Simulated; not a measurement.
Relaxed bulk Zr$_{2}$N:

Space group P4_2/mnm (No. 136). a = 5.370 Å, b = 5.370 Å, c = 3.273 Å, α = 90.00°, β = 90.00°, γ = 90.00°
```
atom site symmetry x y z
  Zr    4f m.2m  0.2963  0.2963  0.0000
   N    2a m.mm  0.0000  0.0000  0.0000
```

Miller indices refer to the conventional cell of P4_2/mnm (No. 136), a = 5.370 Å, b = 5.370 Å, c = 3.273 Å, α = 90.00°, β = 90.00°, γ = 90.00°.

The (110) slab of 8 planes, 8.3 Å thick with 15 Å of vacuum as cut; outer planes Zr (top) and Zr (bottom).

Computed with DFT PBEsol, scalar-relativistic, plane waves, PAW. Cutoff 420 eV; k points 11×5×1 on the computed 14-atom cell (Γ-centred); Gaussian smearing, width 0.10 eV; no spin polarisation. A dipole correction removes the field between periodic images along c.

The slab isn't stoichiometric (Zr5N2), so its surface energy depends on the chemical potentials; it is given with the excess atoms taken from the element's standard state, a limit at which the compound may itself be unstable, so the figure can be too low.

With the atoms at the bulk's places:

For the slab as cut, the surface energy with the excess atoms taken from the elements is 2.07 J/m² and the work function is 3.21 eV.

Question: What changes when all atoms relax within this surface cell and its symmetry?

Answer: The energy falls by 0.182 J/m² a face, and the largest move is 0.24 Å.

```
Surface energy with the excess atoms taken from the elements : 1.88 J/m²
Work function                                                : 3.09 eV
```

```csv
plane (bottom to top),atoms,"spacing to next, bulk (Å)",relaxed (Å),change (%),rumpling (Å)
1,Zr,0.703,0.489,-30.4,0.000
2,Zr,1.547,1.531,-1.0,0.000
3,Zr2N2,1.547,1.494,-3.4,0.218
4,Zr,0.703,0.787,+12.0,0.000
5,Zr,1.547,1.494,-3.4,0.000
6,Zr2N2,1.547,1.531,-1.0,0.218
7,Zr,0.703,0.489,-30.4,0.000
8,Zr,,,,0.000
```

Timing: 6 of the runs behind this (inputs of 2 to 14 atoms) took 1.2 s to 9 min of wall time each (median 38 s), on 1 to 4 threads of Arm Neoverse V1 or virtual AMD Turin (Zen 5), where recorded. For example: PBEsol cell relaxation (6 atoms), 59 s on 2 threads; PBEsol single point (2 runs, 6 to 14 atoms), 18 s to 2.3 min each on one thread; PBEsol relaxation (14 atoms), 9 min on one thread. The times give a sense of scale, and aren't a controlled comparison. Some hosts were shared, and the program was a development build.
